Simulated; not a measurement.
## Field gradients of Rb3B12H12I from run to run

Cell of run 1: a Materials Project structure (computed, not necessarily an observed phase), atoms as given.

Space group R-3m:H (No. 166); a = 10.4734, c = 11.8169 Å, γ = 120.00°.

| site | Wyckoff | site symmetry | x | y | z |
| --- | --- | --- | --- | --- | --- |
| Rb | 9e | .2/m | 0.1667 | 0.8333 | 0.3333 |
| B4 | 18h | .m | 0.4833 | 0.2416 | 0.3603 |
| B8 | 18h | .m | 0.9434 | 0.0566 | 0.1140 |
| H16 | 18h | .m | 0.1763 | 0.8237 | 0.6199 |
| H20 | 18h | .m | 0.0970 | 0.9030 | 0.8053 |
| I | 3b | -3m | 0.0000 | 0.0000 | 0.5000 |

One atom of each set is listed; the run and its k-mesh use a cell of 28 atoms with edges of 7.22, 7.22, 7.22 Å.

All runs are DFT with the program (plane waves and PAW, scalar-relativistic unless spin–orbit coupling is named, Γ-centred meshes, Fermi–Dirac smearing where given) in this cell.

Run 1: PBE, atoms as given; 420 eV, 5×5×5 k-points, smearing 0.05 eV.
Run 2: r2SCAN, atoms as given; 500 eV, 5×5×5 k-points, smearing 0.05 eV.
Run 3: PBE, gradients read without the response of the cores, atoms as given; 420 eV, 5×5×5 k-points, smearing 0.05 eV.

```csv
run,Rb V_zz (η),B4 V_zz (η),B8 V_zz (η),I V_zz (η)
1,-2.83 (0.20),-0.65 (0.01),-0.75 (0.03),-2.80 (0.00)
2,-3.25 (0.17),-0.64 (0.01),-0.74 (0.02),-1.95 (0.00)
3,?,?,?,?
```

V_zz in 10²¹ V/m²; 4 of the 6 sets of like atoms are followed.

Question: Estimate the row of run 3.

Answer: Rb: -2.76 (0.19); B4: -0.67 (0.01); B8: -0.77 (0.03); I: -2.70 (0.00). It lies nearest to run 1, from whose tensors on these sites it differs by 0.09 at most (largest principal value of the difference, on I). Taken one at a time, the functional (r2SCAN with its higher cutoff) moves the tensors on these sites by up to 0.85 (largest principal value of the change, on I), the response of the cores by 0.09 (I).

Without spin–orbit coupling the gradients at and beside I can be off by some per cent, at some sites by more. With these PAW files V_zz is typically within 2 to 3 % of all-electron values, but misses above 10 % occur on I.

Run times: 3 timed runs behind this (inputs of 28 atoms) took 26 to 48 s of wall time each, on one thread of Intel Xeon 6975P-C (Granite Rapids). Launch command: `dft run input.yaml --threads 1 --pin off --max-ram 2560MiB --backend cpu --events-out ev --progress --plain --runs-dir out`. The hosts were shared, and the program was a development build.
